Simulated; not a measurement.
Molecular dynamics on a 2×2×1 supercell (12 atoms) of PtTe2 (P-3m1), relaxed with r2SCAN+rVV10. Forces come from PBEsol: Langevin thermostat and barostat (NPT), 300 K, steps of 2 fs. Spin polarisation is off, nuclei are classical, and the run is far too short for thermal averages.

```yaml
crystal:
  lattice:
    - [8.0763470296, 0.0, 0.0]
    - [-4.0381735148, 6.9943216974, 0.0]
    - [0.0, 0.0, 5.3109405973]
  atoms:
    - { symbol: Te, position: [0.1666666667, 0.3333333333, 0.2568471022] }
    - { symbol: Te, position: [0.3333333333, 0.1666666667, 0.7431528978] }
    - { symbol: Pt, position: [0.0, 0.0, 0.0] }
    - { symbol: Te, position: [0.1666666667, 0.8333333333, 0.2568471022] }
    - { symbol: Te, position: [0.3333333333, 0.6666666667, 0.7431528978] }
    - { symbol: Pt, position: [0.0, 0.5, 0.0] }
    - { symbol: Te, position: [0.6666666667, 0.3333333333, 0.2568471022] }
    - { symbol: Te, position: [0.8333333333, 0.1666666667, 0.7431528978] }
    - { symbol: Pt, position: [0.5, 0.0, 0.0] }
    - { symbol: Te, position: [0.6666666667, 0.8333333333, 0.2568471022] }
    - { symbol: Te, position: [0.8333333333, 0.6666666667, 0.7431528978] }
    - { symbol: Pt, position: [0.5, 0.5, 0.0] }
kpoints:
  mp_grid: { grid: [3, 3, 4] }
hamiltonian:
  xc: pbesol
scf:
  occupations: { method: fermi_dirac, width: 0.026 }
md:
  ensemble: npt_langevin
  temperature: 300
  timestep: 2.0
  n_steps: 30
  initial_velocities: maxwell_boltzmann
  seed: 744
```

Command: `dft run input.yaml --threads 4 --pin off --max-ram 3686MiB --backend cpu --events-out ev --progress --plain --runs-dir out`. It ended after 7.6 min on 4 threads of Arm Neoverse V1 (shared host); peak host memory 1.7 GiB.

| step | t (fs) | T (K) | free energy F from step 0 (meV/atom) | kinetic energy (meV/atom) | pressure (GPa) | volume (Å³/atom) | largest force (eV/Å) |
| --- | --- | --- | --- | --- | --- | --- | --- |
| 0 | 0 | 275 | 0.0 | 35.5 | -1.16 | 25.00 | 0.06 |
| 1 | 2 | 269 | 0.0 | 34.8 | -1.11 | 25.00 | 0.08 |
| 2 | 4 | 238 | 0.1 | 30.8 | -1.04 | 24.98 | 0.13 |
| 3 | 6 | 248 | 0.3 | 32.1 | -0.90 | 24.96 | 0.19 |
| 4 | 8 | 238 | 0.7 | 30.8 | -0.78 | 24.95 | 0.23 |
| 5 | 10 | 238 | 1.3 | 30.8 | -0.68 | 24.94 | 0.28 |
| 6 | 12 | 235 | 2.0 | 30.4 | -0.61 | 24.94 | 0.34 |
| 7 | 14 | 257 | 2.8 | 33.2 | -0.50 | 24.94 | 0.40 |
| 8 | 16 | 208 | 3.8 | 26.9 | -0.44 | 24.93 | 0.45 |
| 9 | 18 | 213 | 4.8 | 27.5 | -0.32 | 24.92 | 0.50 |
| 10 | 20 | 162 | 5.8 | 21.0 | -0.23 | 24.90 | 0.55 |
| 11 | 22 | 146 | 6.8 | 18.9 | -0.12 | 24.88 | 0.59 |
| 12 | 24 | 139 | 7.7 | 18.0 | -0.02 | 24.87 | 0.64 |
| 13 | 26 | 133 | 8.7 | 17.1 | 0.07 | 24.86 | 0.68 |
| 14 | 28 | 177 | 9.8 | 22.9 | 0.20 | 24.85 | 0.72 |
| 15 | 30 | 186 | 11.1 | 24.1 | 0.27 | 24.84 | 0.77 |
| 16 | 32 | 204 | 12.5 | 26.3 | 0.33 | 24.85 | 0.81 |
| 17 | 34 | 207 | 14.1 | 26.8 | 0.43 | 24.84 | 0.86 |
| 18 | 36 | 157 | 15.6 | 20.3 | 0.51 | 24.84 | 0.90 |
| 19 | 38 | 151 | 17.1 | 19.6 | 0.58 | 24.84 | 0.94 |
| 20 | 40 | 142 | 18.5 | 18.4 | 0.62 | 24.84 | 0.97 |
| 21 | 42 | 149 | 19.8 | 19.2 | 0.66 | 24.85 | 0.99 |
| 22 | 44 | 150 | 21.0 | 19.4 | 0.69 | 24.85 | 1.03 |
| 23 | 46 | 141 | 22.2 | 18.2 | 0.71 | 24.85 | 1.06 |
| 24 | 48 | 120 | 23.2 | 15.5 | 0.70 | 24.86 | 1.09 |

The temperature goes from 275 K to 120 K in 48 fs. The thermostat hasn't had time to restore it. The atoms start on their lattice sites with kinetic energy alone, so much of it first passes into potential energy. The job's limit cut the run after 24 of 30 steps.

Positions (Å) and forces (eV/Å) at step 24:
```
cell (Å): 8.061 0.000 0.000; -4.030 6.981 0.000; 0.000 0.000 5.301
Te   0.010   2.297   1.423     0.035   0.357  -0.215
Te   2.038   1.238   4.006    -0.354  -0.490  -0.559
Pt  -0.014   0.008  -0.008     0.381   0.414  -0.444
Te  -2.123   5.832   1.391     0.880  -0.262  -0.148
Te   0.005   4.602   3.940     0.029   0.338   0.003
Pt  -1.988   3.460   0.001    -0.300   0.255   0.253
Te   4.002   2.284   1.254     0.419   0.336   0.847
Te   5.994   1.159   3.978     0.630   0.072  -0.574
Pt   4.037  -0.007  -0.038    -0.482  -0.571   0.425
Te   2.090   5.887   1.315    -0.840  -0.490   0.489
Te   4.048   4.642   3.935     0.231   0.216  -0.229
Pt   2.065   3.545   0.009    -0.629  -0.174   0.153
```
